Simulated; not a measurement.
The system is Sr2CuO3.

```xyz
6
Lattice="-1.7425 1.9560 6.3440 1.7425 -1.9560 6.3440 1.7425 1.9560 -6.3440" Properties=species:S:1:pos:R:3 pbc="T T T"
Sr    0.0000    1.9560    4.4713
Sr    1.7425    0.0000    1.8727
Cu    0.0000    1.9560    0.0000
O     0.0000    0.0000    0.0000
O     0.0000    1.9560    1.9540
O     1.7425    0.0000    4.3900
```

A run of the program on this cell left the log below. Logs are shortened: lines on timing, memory, paths and dates and some standing lists are left out, and cuts for length are marked.

```text
Warning: RAYON_NUM_THREADS=2 ignored (pool sized by the plan → 2); use --threads N
basis.fft_grid_basis auto: the FFT boxes are laid along the combinations [[1, -1, 0], [0, 1, 0], [0, 1, 1]] of the cell's own vectors, 5.239, 6.864 and 3.485 Å long. The dense box has 36×48×24 points. Along the cell's own vectors, as sized, it would have 48×48×48, 2.67 times as many. Of the 8 symmetry operations that the crystal satisfies within crystal.symmetry.tolerance (time reversal apart; of a slab, those that keep its plane) the dense box along the cell's own vectors carries 8, and the one as laid loses 6 of those. basis.fft_grid_basis: typed keeps the cell's own vectors: state it where this run's energies or levels are differenced outside the engine with another run's, or held beside a run that keeps those vectors. Those combinations have planes normal to reciprocal vector 3, as the cell's own vectors have. Each planar average written beside output.write_density, output.write_potential has a row for each plane of the box: 24. The volumetric files lie along those combinations, not along the cell's own vectors: a cube or XSF file states them, and fields.json those of NumPy files.
Engine: dft, x86_64-unknown-linux-gnu
Pseudopotentials: kind: paw
Pseudopotential: Sr, paw, valence charge 10, recommended cutoff 420 eV (normal), Sr.paw
Pseudopotential: Cu, paw, valence charge 19, recommended cutoff 420 eV (normal), Cu.paw
Pseudopotential: O, paw, valence charge 6, recommended cutoff 420 eV (normal), O.paw
Functional definition: PBE
  parameter kappa = 0.804
  parameter beta = 0.06672455060314922
  exchange = pbe_x(kappa = kappa, mu = beta*pi^2/3)
  correlation = pbe_c(beta = beta)
Crystal: 6 atoms, lattice volume = 86.490 Å³
Basis set: ecut = 420 eV, 1699 PW (Γ), FFT grids on a1−a2, a2, a2+a3, exchange–correlation on 72×96×48 points (8 copies of the dense FFT grid, shifted against one another)
Bands: 35, of which v1, the nominal top of the filled ones, is band 29 counted from 1 (28 counted from 0)
Symmetry: 8 space group operations
Space group: Immm (ITA 71), of the structure as read, at distance tolerance 4.4e-5 Å
k-points: 171 of 1000
Non-local potential: Sr, projectors of the file, l = 0: 3, l = 1: 2, l = 2: 2
Non-local potential: Cu, projectors of the file, l = 0: 3, l = 1: 2, l = 2: 3, l = 3: 1
[... 25 lines left out ...]
Fermi energy:    10.434789 eV
--- Per-component energies (eV) ---
  E_band       = -566.403051
  E_kinetic    = 1319.077607
  E_local      = -8069.397453  (includes V_loc(G=0)·N_el)
  E_nonlocal   = 936.444999
  E_hartree    = 3303.781000
  E_xc         = -661.538357
  E_vxc        = -727.407448  (∫ρ·V_xc dr)
  E_paw        = -7522.203439  (= ΣΔE_a)
  E_vpaw       = -632.691875  (= ΣTr[D̂ρ^β])
  E_aug_tail   = 0.007652  (compensation charges beyond the density's cutoff)
  E_ewald      = -4727.119759
  E_smearing   = -0.000000  (= −TS)
  E_closure    = -0.000000  (closes the sum)
  Σ components = -15420.947750   (vs F -15420.947750, Δ=0.00e0)
--- Forces (eV/Å), atoms counted from 1 ---
  atom   1  Sr     0.00000000     0.00000000     0.11607189
  atom   2  Sr     0.00000000    -0.00000000    -0.11607189
  atom   3  Cu     0.00000000     0.00000000     0.00000000
  atom   4  O      0.00000000     0.00000000     0.00000000
  atom   5  O      0.00000000     0.00000000     0.16653706
  atom   6  O      0.00000000    -0.00000000    -0.16653706
  max |Σ_I F_I| component: 0.00e0 eV/Å
--- Stress (GPa, compression-positive) ---
        3.221736      -0.000000       0.000000
       -0.000000       4.028629       0.000000
        0.000000       0.000000       2.086041
  P = ⅓ Tr σ = 3.1121 GPa (31.121 kbar)
--- Band table (eV; the first three rows and the last of 171) ---
  k-point 0: bands = ["-102.5074", "-59.9556", "-59.9500", "-59.7197", "-23.3967", "-23.2979", "-8.0826", "-7.1503", "-6.9497", "-5.4703", "-5.2967", "-5.1817", "-5.0843", "-5.0348", "-4.8564", "5.6098", "6.0018", "6.4623", "6.8614", "7.0476", "7.1410", "7.4177", "7.5589", "8.3548", "8.5202", "8.6913", "8.8647", "8.9897", "9.0719", "12.0691", "13.5395", "14.2520", "15.9540", "15.9860", "16.4831"]
  k-point 1: bands = ["-102.5074", "-59.9556", "-59.9500", "-59.7198", "-23.3837", "-23.2926", "-8.0499", "-7.2765", "-7.1018", "-5.4235", "-5.3031", "-5.1833", "-4.9886", "-4.9411", "-4.8351", "5.5048", "5.7752", "6.2252", "6.9529", "6.9551", "6.9593", "7.2624", "7.7989", "8.2338", "8.4554", "8.5089", "8.7542", "8.9534", "9.4388", "12.4136", "13.8848", "14.6726", "15.9379", "16.2960", "16.7304"]
  k-point 2: bands = ["-102.5074", "-59.9557", "-59.9500", "-59.7200", "-23.3497", "-23.2793", "-7.9899", "-7.4209", "-7.3016", "-5.5210", "-5.4132", "-5.1881", "-4.8458", "-4.8097", "-4.7388", "5.0229", "5.6137", "5.8861", "6.5599", "6.7857", "7.0559", "7.2738", "7.5459", "8.2827", "8.4331", "8.5490", "8.6523", "8.8203", "10.1311", "13.1388", "14.6083", "15.2593", "15.9670", "16.3691", "16.9987"]
  k-point 170: bands = ["-102.5074", "-59.9556", "-59.9500", "-59.7197", "-23.3766", "-23.3185", "-8.2099", "-7.0496", "-6.7000", "-5.4975", "-5.4048", "-5.2677", "-5.2250", "-5.0387", "-4.7398", "5.6219", "6.0390", "6.8122", "6.8353", "7.0292", "7.1236", "7.4466", "7.5592", "7.7327", "8.3687", "8.4542", "8.9966", "9.0689", "9.1975", "12.7093", "14.2328", "14.3112", "15.2900", "15.5756", "16.0116"]
```

Question: Write the input and the command behind it.

Answer: Single point with PBE, no spin polarisation. The files as run (others can give the same):

input.yaml
```yaml
crystal:
  lattice:
    - [-1.7425, 1.956, 6.344]
    - [1.7425, -1.956, 6.344]
    - [1.7425, 1.956, -6.344]
  atoms:
    - { symbol: Sr, position: [0.8524, 0.3524, 0.5] }
    - { symbol: Sr, position: [0.1476, 0.6476, 0.5] }
    - { symbol: Cu, position: [0.5, 0.0, 0.5] }
    - { symbol: O, position: [0.0, 0.0, 0.0] }
    - { symbol: O, position: [0.654, 0.154, 0.5] }
    - { symbol: O, position: [0.346, 0.846, 0.5] }
hamiltonian:
  xc: pbe
  pseudopotentials: { kind: paw }
kpoints:
  mp_grid: { grid: [10, 10, 10] }
scf:
  occupations: { method: gaussian, width: 0.012 }
output:
  forces: true
  stress: true
  eigenvalues: true
  write_density: true
  write_potential: true
  elf: true
  volumetric_format: npy
```

Potentials or basis: built-in PAW.
Run with:
```bash
$ dft run input.yaml --threads 2 --pin off --max-ram 5632MiB --backend cpu --events-out ev --progress --plain --runs-dir out
```

Caveat: the pressure holds a Pulay correction of +0.4 GPa for the finite cutoff.

Run time: the PBE single point behind this (6 atoms in its input) took 19 s (wall time) on 2 threads of Intel Xeon Platinum 8259CL (Skylake/Cascade Lake), with a peak memory of 0.69 GiB. The host was shared, so the time is rough. The program was a development build.
